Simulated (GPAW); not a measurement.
The system is AlN.

```
Al N
1.0
     3.11300    0.00000    0.00000
    -1.55650    2.69594    0.00000
     0.00000    0.00000    4.98100
Al N
2 2
Cartesian
  1.5565 0.8986 2.4905
  0.0000 1.7973 0.0000
  1.5565 0.8986 4.3833
  0.0000 1.7973 1.8928
```

```yaml
Program: GPAW 26.7.0
Task: relaxation of cell and atoms
Functional: PW91
Potentials_or_basis: PAW data sets generated in the run's folder for this functional
Cutoff: 800 eV
Basis: pw
k_mesh: 7 × 7 × 4
Occupations: fermi-dirac, width 0.05 eV
Spin: no spin polarisation
```

At the start: pressure 3.8 GPa; volume 10.45 Å³/atom.

Problem. How do energy, volume and symmetry change on relaxing?

Solution. Over 10 steps the energy falls by 3.5 meV/atom and the volume is 10.67 Å³/atom (+2.1 %); space group P6_3mc (No. 186, to 0.05 Å).

The path:
```
step  energy change (eV)  largest force (eV/Å)  pressure (GPa)  volume (Å³)
   1              0.0000                0.1303            3.85        41.80
   2             -0.0028                0.0908            3.44        41.88
   3             -0.0067                0.0266            2.67        42.03
   4             -0.0106                0.0418            1.65        42.24
   5             -0.0127                0.0814            0.48        42.48
   6             -0.0136                0.0794           -0.62        42.72
   7             -0.0136                0.0744           -0.61        42.72
   8             -0.0138                0.0648           -0.58        42.71
   9             -0.0139                0.0510           -0.53        42.70
  10             -0.0140                0.0340           -0.47        42.69
```

Final structure:
```xyz
4
Lattice="3.1333 0.0000 0.0000 -1.5667 2.7136 0.0000 0.0000 0.0000 5.0208" Properties=species:S:1:pos:R:3 pbc="T T T"
Al    1.5667    0.9045    2.5054
Al    0.0000    1.8090   -0.0050
N     1.5667    0.9045    4.4238
N     0.0000    1.8090    1.9134
```

Caveat: the real-space grid changes only in steps as the cell moves.

The PW91 cell relaxation behind this (4 atoms in its input) took 4.5 min of wall time on one thread of Intel Xeon Platinum 8259CL (Skylake/Cascade Lake). The host was shared, so the time is rough.
